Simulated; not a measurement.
A run on Ti₂O₃ that went wrong

Intended: Ti₂O₃, PBE, plane waves and PAW. The input:

```yaml
crystal:
  lattice:
    - [2.5745011249, 1.4863889175, 4.54733]
    - [-2.5745011249, 1.4863889175, 4.54733]
    - [0.0, -2.972777835, 4.54733]
  atoms:
    - { symbol: Ti, position: [0.845, 0.845, 0.845] }
    - { symbol: Ti, position: [0.655, 0.655, 0.655] }
    - { symbol: Ti, position: [0.155, 0.155, 0.155] }
    - { symbol: Ti, position: [0.345, 0.345, 0.345] }
    - { symbol: O, position: [0.067, 0.433, 0.75] }
    - { symbol: O, position: [0.75, 0.067, 0.433] }
    - { symbol: O, position: [0.433, 0.75, 0.067] }
    - { symbol: O, position: [0.933, 0.567, 0.25] }
    - { symbol: O, position: [0.25, 0.933, 0.567] }
    - { symbol: O, position: [0.567, 0.25, 0.933] }
basis:
  ecutwfc: 420
kpoints:
  mp_grid: { grid: [12, 12, 12] }
hamiltonian:
  xc: pbe
scf:
  occupations: { method: gaussian, width: 0.1 }
  max_iter: 12
  convergence: { dr2_threshold: "1e-19 eV" }
output:
  forces: true
  stress: true
  eigenvalues: true
```

Command:

```bash
dft run input.yaml --threads 2 --pin off --max-ram 5120MiB --backend cpu --events-out ev --progress --plain --runs-dir out
```

Output, shortened (HF is the Harris–Foulkes energy, dr2 the density residual in eV):

```text
Pseudopotential: Ti, paw, valence charge 12, recommended cutoff 420 eV (normal)
Pseudopotential: O, paw, valence charge 6, recommended cutoff 420 eV (normal)
Crystal: 10 atoms, lattice volume = 104.408 Å³
Basis set: ecut = 420 eV, 2019 PW (Γ), exchange–correlation on 80×80×80 points (8 copies of the dense FFT grid, shifted against one another)
Bands: 52, of which v1, the nominal top of the filled ones, is band 42 counted from 1 (41 counted from 0)
Symmetry: 12 space group operations
Space group: R-3c (ITA 167), of the structure as read, at distance tolerance 4.7e-5 Å
k-points: 189 of 1728
Initial density: superposition of atomic densities, corrected by the library's trained network
SCF iter   1: HF=-13417.288353 eV  Δρ=4.88e-3  dr2=9.40e-3
SCF iter   2: HF=-13417.291130 eV  Δρ=1.43e-3  dr2=1.26e-3
SCF iter   3: HF=-13417.290710 eV  Δρ=5.25e-4  dr2=2.27e-4
SCF iter   4: HF=-13417.290623 eV  Δρ=1.31e-4  dr2=1.16e-5
   ...
SCF iter  10: HF=-13417.290617 eV  Δρ=8.32e-9  dr2=2.67e-14
SCF iter  11: HF=-13417.290617 eV  Δρ=1.48e-9  dr2=1.17e-15
SCF iter  12: HF=-13417.290617 eV  Δρ=3.05e-10  dr2=3.88e-17
Error: did not converge after 12 iterations: dr2 = 3.88e-17 (threshold 1.00e-19), under the density mixer `msr1`, which `scf.mixing.algorithm: auto` chose by the deck's other keys (type `scf.mixing.algorithm: msr1` to keep it); raise `scf.max_iter`, which need not help a stalled SCF …
```

Task: What is wrong, and how is it cured?

Result: The fault is an SCF threshold too tight for the iterations allowed. The residual can't fall so far within the iterations allowed. The cure is the default threshold.

The change to the input:

```diff
 scf:
-  max_iter: 12
-  convergence: { dr2_threshold: "1e-19 eV" }
```

With the mended input the run converges and gives a pressure of 1.08 GPa, a largest force of 0.205 eV/Å, no gap.

The mended run took 35 s on 2 threads of Intel(R) Xeon(R) Processor @ 2.70GHz, with other jobs on the host, peak memory 0.93 GiB.